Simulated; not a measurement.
CdTe: stiffness from a series of strains

```xyz
4
Lattice="4.6333 0.0000 0.0000 -2.3166 4.0125 0.0000 0.0000 0.0000 7.6024" Properties=species:S:1:pos:R:3 pbc="T T T"
Cd    0.0000    2.6750    0.0028
Cd    2.3166    1.3375    3.8040
Te    0.0000    2.6750    2.8481
Te    2.3166    1.3375    6.6494
```

Atom numbers follow the list: Cd1, Cd2, Te3, Te4.

Structure from Materials Project entry mp-12779 (possibly hypothetical), not relaxed further.

Spin–orbit coupling is left out, though it moves levels of the heavy atoms by tenths of an eV or more.

Method: DFT, PBEsol, all-electron LAPW, scalar-relativistic.

Numerical set-up: a Γ-centred 8×8×4 k mesh, Fermi–Dirac smearing of 0.01 eV, basis error target 0.5 meV/atom, no spin polarisation.

The strain is applied along the Cartesian axes of the cell as listed (the other components stay zero). Fractional coordinates are held (clamped ions).

σ is the change of stress from the unstrained cell, whose pressure is -1.26 GPa (positive in compression); in σ tension is positive, so slopes are stress–strain coefficients at that pressure.

Only quantities that a quadratic follows smoothly over the whole series are listed; rougher ones are left out.

```tsv
εzz	σzz (GPa)	σxx (GPa)
-0.0300	-2.86	-0.42
-0.0200	-1.80	-0.27
-0.0100	-0.85	-0.13
0.0000	0.00	0.00
0.0100	0.75	0.13
0.0300	2.01	0.36
```

Q: Fit the series and read off the stiffness at zero strain.

A: Least-squares fits y = p0 + p1 x + p2 x² to the rows give σzz (GPa): p1 = 81, p2 = -470; σxx (GPa): p1 = 13, p2 = -36. So C33 = 81 GPa and C13 = 13 GPa, for these axes.

Q: One run, at εzz = 0.0200, is withheld. Predict its row.

A: The fits give 1.43, 0.25; the run gave 1.42, 0.25.

Cost: 7 timed runs behind this (inputs of 4 atoms) took 54 s to 4.2 min of wall time each (median 2.4 min), on one thread of Arm Neoverse V2 or Intel Xeon 6975P-C (Granite Rapids). Launch command: `dft run input.yaml --threads 1 --pin off --max-ram 6144MiB --backend cpu --events-out ev --progress --plain --runs-dir out`. The hosts were shared, and the program was a development build.
